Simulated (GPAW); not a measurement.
Crystal: CdO2.

```xyz
3
Lattice="3.4762 0.0000 0.0000 -1.7381 3.0105 0.0000 0.0000 0.0000 4.1481" Properties=species:S:1:pos:R:3 pbc="T T T"
Cd    0.0000    0.0000    0.0000
O     0.0000    2.0070    1.0130
O     1.7381    1.0035    3.1350
```

The cell comes from a database or a generator and needn't be the stable form of this composition.

| Quantity | Value |
| --- | --- |
| Program | GPAW 26.7.0 |
| Task | relaxation of cell and atoms |
| Functional | PBEsol |
| Dispersion | D3(BJ) |
| Potentials or basis | PAW data sets generated in the run's folder for this functional |
| Cutoff | 800 eV |
| Basis | pw |
| k mesh | 7 × 7 × 5 |
| Occupations | fermi-dirac, width 0.05 eV |
| Spin | no spin polarisation |

At the start: pressure -12.8 GPa; volume 14.47 Å³/atom.

Task: Where does the relaxation end?

Result: Over 14 steps the energy falls by 149.2 meV/atom and the volume is 11.34 Å³/atom (-21.6 %); space group P-3m1 (No. 164, to 0.05 Å).

Step by step:
```tsv
step	energy change (eV)	largest force (eV/Å)	pressure (GPa)	volume (Å³)
1	0.0000	0.3471	-12.75	43.41
2	-0.0569	0.2503	-11.56	42.70
3	-0.2219	0.6461	2.16	37.67
4	-0.2379	0.4274	-1.58	38.55
5	-0.2469	0.4036	-1.96	38.49
6	-0.3913	0.3208	-5.42	35.87
7	-0.4088	0.2885	-3.33	35.13
8	-0.4188	0.0511	1.21	34.32
9	-0.4227	0.1090	0.85	34.09
10	-0.4252	0.1188	0.29	34.22
11	-0.4387	0.1192	-1.35	34.51
12	-0.4457	0.0695	-1.31	34.38
13	-0.4475	0.0180	-0.45	34.11
14	-0.4476	0.0006	-0.04	34.02
```

Final structure:
```cif
data_structure
_symmetry_space_group_name_H-M 'P 1'
_symmetry_Int_Tables_number 1
_cell_length_a 3.3341
_cell_length_b 3.3341
_cell_length_c 3.5332
_cell_angle_alpha 90.000
_cell_angle_beta 90.000
_cell_angle_gamma 120.000
_cell_volume 34.02
loop_
_atom_site_label
_atom_site_type_symbol
_atom_site_fract_x
_atom_site_fract_y
_atom_site_fract_z
_atom_site_occupancy
Cd1 Cd 0.00000 0.00000 0.00000 1
O1 O 0.33333 0.66667 0.28502 1
O2 O 0.66667 0.33333 0.71498 1
```

Caveat: the real-space grid changes only in steps as the cell moves; the volume moved by over 15 % at a fixed basis, so the end points are rough; pairwise dispersion overbinds metals, which lowers pressure and volume.

Cost: the PBEsol+D3(BJ) cell relaxation behind this (3 atoms in its input) took 6.2 min of wall time on one thread of Arm Neoverse V1. The host was shared with other jobs.
